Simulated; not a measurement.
PIr2: convergence with k mesh

Input of the first run (k mesh 3 × 3 × 3); the others differ in this setting and in those tied to it:

Contents of input.yaml:

```yaml
crystal:
  lattice:
    - [0.0, 2.7675, 2.7675]
    - [2.7675, 0.0, 2.7675]
    - [2.7675, 2.7675, 0.0]
  atoms:
    - { symbol: Ir, position: [0.749302, 0.748176, 0.759709] }
    - { symbol: Ir, position: [0.237669, 0.252063, 0.259199] }
    - { symbol: P, position: [0.007198, -0.0091, 0.01268] }
hamiltonian:
  xc: pbesol
  pseudopotentials: { kind: paw, level: accurate }
kpoints:
  mp_grid: { grid: [3, 3, 3] }
scf:
  occupations: { method: cold, width: 0.05 }
output:
  forces: true
  stress: true
  eigenvalues: true
```

Potentials or basis: built-in PAW earlier set.

The run is started by

```console
$ dft run input.yaml --threads 2 --pin off --max-ram 5632MiB --backend cpu --events-out ev --progress --plain --runs-dir out
```

The cell isn't the ideal one: atoms moved at random, drawn with an rms of 0.05 Å.

Hardware: 2 threads of Arm Neoverse V2, on a shared host.

**Question.** The values tried are 3 × 3 × 3, 4 × 4 × 4, 5 × 5 × 5, 6 × 6 × 6, 8 × 8 × 8, 9 × 9 × 9, 11 × 11 × 11, 14 × 14 × 14, loosest first. From which on does the pressure stay within 0.1 GPa of the tightest run that finished?

**Answer.** From 8 × 8 × 8 on.

| k mesh | energy less the tightest run, at zero smearing (meV/atom) | pressure (GPa) | largest force (eV/Å) | SCF cycles | CPU time (s) | peak memory (GiB) |
| --- | --- | --- | --- | --- | --- | --- |
| 3 × 3 × 3 | 4.48 | 1.24 | 0.871 | 8 | 6.4 | 0.33 |
| 4 × 4 × 4 | -8.32 | 0.13 | 0.706 | 8 | 14 | 0.38 |
| 5 × 5 × 5 | 21.60 | 0.42 | 0.623 | 8 | 27 | 0.44 |
| 6 × 6 × 6 | 9.40 | 0.42 | 0.770 | 8 | 45 | 0.54 |
| 8 × 8 × 8 | 1.22 | 0.20 | 0.776 | 8 | 110 | 0.88 |
| 9 × 9 × 9 | -1.59 | 0.15 | 0.747 | 9 | 160 | 1.1 |
| 11 × 11 × 11 | -0.04 | 0.22 | 0.748 | 9 | 290 | 1.8 |
| 14 × 14 × 14 | 0.00 | 0.16 | 0.761 | 9 | 590 | 3.4 |

Against the tightest run, the energy stays within 1 meV/atom from 11 × 11 × 11 on. Not settled before the last step: the largest force (to 0.005 eV/Å). Meshes of other sizes hit other points, so gaps and Fermi surfaces needn't settle smoothly. The tightest run that finished is the yardstick and may itself not be fully converged.

Caveat, for the tightest run too: the PAW data sets come from PBE, with cores solved anew for the run's functional, which leaves a small shift of forces and pressure. The run has no spin-orbit coupling, so splittings on Ir are missing.
